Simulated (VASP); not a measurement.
Runs of VASP 6.6.1 on SrSi3Au. The structure is tetragonal, space group I4mm (No. 107). Conventional cell: a = 4.428 Å, b = 4.428 Å, c = 9.910 Å, α = 90.00°, β = 90.00°, γ = 90.00°. Au (site symmetry 4mm) has 5 Si at 2.52 to 2.53 Å as nearest neighbours. Sr (site symmetry 4mm) is surrounded by 13 Si at 3.27 to 3.76 Å and 5 Au at 3.40 to 3.63 Å. Si (site symmetry 2mm) is surrounded by 2 Au at 2.53 Å and 2 Si at 2.53 Å. Si (site symmetry 4mm) is surrounded by 1 Au at 2.52 Å and 4 Si at 2.53 Å. The cell is a database's computed one.

| task | level | smearing | pressure (GPa) | largest force (eV/Å) |
| --- | --- | --- | --- | --- |
| band structure | TPSS | fermi-dirac 0.05 eV | -0.2 | 0.05 |
| single point | PBE | gaussian 0.012 eV | (a) | 0.10 |
| band structure | revTPSS | fermi-dirac 0.05 eV | -1.7 | 0.05 |
| band structure | MS2 | fermi-dirac 0.05 eV | (b) | 0.11 |

Alike in all rows: potentials or basis VASP PAW PBE potentials, release 64 (Au, Sr_sv, Si); no spin polarisation; cell as given; k mesh 9 × 9 × 9; cutoff (eV) 520.

Question: Fill in the values left out.

Answer: (a) 1.3; (b) -1.5.

Caveats: the PAW data sets were made with another functional, which shifts forces and pressure a little (some runs).

Wall time of the runs with 5 atoms in the input: PBE single point, 86 s; revTPSS band structure, 19 min; TPSS band structure, 20 min; MS2 band structure, 24 min. They ran on one MPI rank of Intel Xeon 6975P-C (Granite Rapids). Launch command: `mpirun -np 1 vasp_std > vasp.out`. This isn't a like-for-like benchmark. The hosts were shared with other jobs, which can slow a run.
